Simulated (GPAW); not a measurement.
Input of a GPAW 26.7.0 run:

run.py

```python
from ase.calculators.mixing import SumCalculator
from ase.filters import FrechetCellFilter
from ase.io import read, write
from ase.optimize import LBFGS
from ase.units import GPa
from dftd3.ase import DFTD3
from gpaw import GPAW, PW

atoms = read('POSCAR')

calc = GPAW(mode=PW(800),
            xc='revPBE',
            kpts={'size': (11, 11, 11), 'gamma': True},
            occupations={'name': 'improved-tetrahedron-method'},
            nbands=18,
            convergence={'density': 1e-05, 'forces': 0.0001},
            maxiter=150,
            txt='gpaw.txt')
atoms.calc = SumCalculator([calc, DFTD3(method='revpbe', damping='d3bj')])
opt = LBFGS(FrechetCellFilter(atoms, scalar_pressure=2 * GPa), trajectory='relax.traj', logfile='-')
done = opt.run(fmax=0.02, steps=60)
calc.write('gs.gpw')
write('result.traj', atoms)
print('Converged:', done)
print('Cell:', atoms.cell.cellpar().round(4))
print('Volume:', round(atoms.get_volume(), 4))
print(atoms.get_scaled_positions().round(5))
```

The input POSCAR:

```
TiC
1.0
    0.0000000000      2.1657188437      2.1657188437
    2.1657188437      0.0000000000      2.1657188437
    2.1657188437      2.1657188437      0.0000000000
Ti C
1 1
Direct
    0.0000000000      0.0000000000      0.0000000000
    0.5000000000      0.5000000000      0.5000000000
```

Potentials or basis: the program's PAW data sets (release 1.2.1) made for this functional, pw.

Command:

```sh
$ OMP_NUM_THREADS=1 python run.py
```

Task: Predict the relaxed cell.

Result: a = 3.016 Å, b = 3.016 Å, c = 3.016 Å, α = 60.00°, β = 60.00°, γ = 60.00°.

Task: What does it give for the band gap on the k mesh?

Result: None (metal or under the smearing width).

Task: Estimate the relaxed volume.

Result: 9.70 Å³/atom.

Step by step:
```tsv
step	energy change (eV)	largest force (eV/Å)	pressure (GPa)	volume (Å³)
1	0.0000	0.0000	-9.78	20.32
2	-0.0147	0.0000	-5.95	19.99
3	-0.0197	0.0000	2.41	19.37
4	-0.0202	0.0000	1.99	19.40
```

Caveat: the real-space grid changes only in steps as the cell moves; pairwise dispersion overbinds metals, which lowers pressure and volume.

Cost: the revPBE+D3(BJ) cell relaxation behind this (2 atoms in its input) took 67 s (wall time) on one thread of Intel Xeon Platinum 8259CL (Skylake/Cascade Lake). The host was shared with other jobs, which can slow a run.
